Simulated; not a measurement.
## How much do the gradients of SiAs₂ depend on the method?

Cell: a COD entry, its atoms then relaxed with PBE in this cell.

Space group Pa-3 (No. 205); a = 6.0232 Å.

| site | Wyckoff | site symmetry | x | y | z |
| --- | --- | --- | --- | --- | --- |
| Si | 4a | .-3. | 0.0000 | 0.0000 | 0.0000 |
| As | 8c | .3. | 0.3838 | 0.3838 | 0.3838 |

One atom of each set is listed.

First run. Method: Kohn–Sham DFT, PBE, plane waves and PAW, scalar-relativistic, 420 eV cutoff, Γ-centred 6×6×6 k-points, Fermi–Dirac smearing 0.05 eV.

```
site  V_zz (10²¹ V/m²)     η
  Si            -0.024  0.00
  As             10.91  0.00
```

Second run. The same atoms and settings, except that the functional is r2SCAN and the cutoff is 500 eV.

Problem. What does the second run give?

Solution. 

```json
{"site": "Si", "V_zz": "-0.088", "η": "0.00", "change of V_zz": "-0.06"}
{"site": "As", "V_zz": "12.74", "η": "0.00", "change of V_zz": "+1.83"}
```

The largest change of V_zz is on As, from 10.91 to 12.74. In per cent, |V_zz| changes by +17 on As (all sites that start above 2).

The run finds no gap above 0.1 eV (a metal, or nearly one), so the gradients can move by 10 % or more with the k-mesh.

Of two timed runs behind this (inputs of 12 atoms), the shorter took 55 s of wall time and the longer 60 s, on one thread of Arm Neoverse V2. Launch command: `dft run input.yaml --threads 1 --pin off --max-ram 2560MiB --backend cpu --events-out ev --progress --plain --runs-dir out`. The hosts were shared, and the program was a development build.
